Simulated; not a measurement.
**Where the states of MgMnGe lie**

```
Mg Mn Ge
1.0
     3.97000    0.00000    0.00000
     0.00000    3.97000    0.00000
     0.00000    0.00000    6.55200
Mg Mn Ge
2 2 2
Direct
  0.50000 0.00000 0.16230
  0.00000 0.50000 0.83770
  0.00000 0.00000 0.50000
  0.50000 0.50000 0.50000
  0.50000 0.00000 0.74830
  0.00000 0.50000 0.25170
```

The conventional cell has a = 3.970 Å, b = 3.970 Å, c = 6.552 Å, α = 90.00°, β = 90.00°, γ = 90.00°. Mg (atom 1) has 5 Ge at 2.71 to 2.87 Å and 4 Mn at 2.97 Å as nearest neighbours. Mn (atom 3) has 4 Ge at 2.57 Å and 4 Mn at 2.81 Å as nearest neighbours. Ge (atom 5) has 4 Mn at 2.57 Å and 5 Mg at 2.71 to 2.87 Å as nearest neighbours.

The geometry is COD entry 1539680, unchecked; take it as a test cell.

Runs of this kind can end on a higher state of the open shell or of the magnetic order, so this needn't be the ground state of the method.

Method: DFT, PBE, all-electron LAPW, scalar-relativistic.

The runs use a Γ-centred 8×8×5 k mesh, Fermi–Dirac smearing of 0.03 eV, basis error target 0.5 meV/atom, spin-polarised from start moments Mn3 4, Mn4 4 μB, ending with a cell moment of 4.67 μB.

States per eV and cell, averaged over 0.4 eV, from -9.8 to 6.0 eV, with energies (bin centres) from the Fermi level; empty bins are left out. The partial columns, the largest 4 alone, are projections on Löwdin-orthogonalised atomic shells (those that the program's projection atoms carry: the occupied ones and, for some elements, an empty d or f shell; other empty shells have no column), summed over atoms of an element and both spins. Weights on diffuse s and p shells depend on that basis and aren't pure angular character.

```csv
E (eV),spin-up,spin-down,Mn 3d,Ge 4p,Ge 4s,Mg 3s
-9.7,0.45,0.46,0.01,0.04,0.46,0.15
-9.3,0.68,0.75,0.03,0.06,0.86,0.21
-8.9,1.36,1.53,0.10,0.08,2.09,0.25
-8.5,1.67,1.53,0.17,0.07,2.59,0.13
-8.1,0.50,0.36,0.06,0.01,0.74,0.02
-5.3,0.19,0.06,0.02,0.14,0.00,0.05
-4.9,1.51,0.72,0.26,1.23,0.08,0.38
-4.5,2.35,2.05,0.72,2.36,0.22,0.54
-4.1,0.60,1.28,0.39,0.95,0.16,0.19
-3.7,1.16,0.49,0.52,0.74,0.09,0.13
-3.3,2.06,1.10,1.05,1.57,0.08,0.18
-2.9,2.94,1.32,1.91,1.84,0.06,0.17
-2.5,3.20,1.58,2.45,1.84,0.06,0.18
-2.1,4.99,2.36,4.53,2.22,0.07,0.19
-1.7,4.36,2.12,4.06,1.95,0.09,0.12
-1.3,4.96,2.10,5.22,1.36,0.07,0.14
-0.9,2.17,2.37,3.40,0.75,0.03,0.10
-0.5,1.83,2.19,2.69,0.76,0.06,0.11
-0.1,1.37,2.54,2.64,0.72,0.07,0.12
0.3,1.66,1.86,2.34,0.72,0.07,0.10
0.7,1.67,0.87,1.59,0.65,0.03,0.03
1.1,1.22,4.26,4.26,0.73,0.06,0.04
1.5,0.94,4.40,3.75,0.82,0.10,0.11
1.9,0.63,2.63,2.10,0.70,0.05,0.07
2.3,0.51,2.42,1.68,0.65,0.08,0.18
2.7,1.04,1.12,0.61,0.49,0.11,0.28
3.1,1.32,0.93,0.36,0.26,0.17,0.48
3.5,1.43,1.69,0.45,0.39,0.20,0.61
3.9,1.40,1.45,0.33,0.34,0.16,0.56
4.3,1.51,1.58,0.31,0.38,0.14,0.62
4.7,1.59,1.63,0.25,0.37,0.08,0.57
5.1,1.26,1.53,0.22,0.33,0.06,0.37
5.5,1.35,1.40,0.18,0.28,0.06,0.21
5.9,1.61,1.45,0.17,0.34,0.07,0.17
```

Q: Which of the resolved shells contributes most within 0.3 eV of the Fermi level?

A: Mn 3d, with 68 % of all states there; Ge 4p follows with 19 %.

Q: Where is the centre of the filled Mn 3d states between -14 eV and the top of the filled states?

A: -1.80 eV from the Fermi level.

Time and hardware: the run behind this (6 atoms in its input) took 3.2 min of wall time on 2 threads (processor not recorded). The program was a development build.
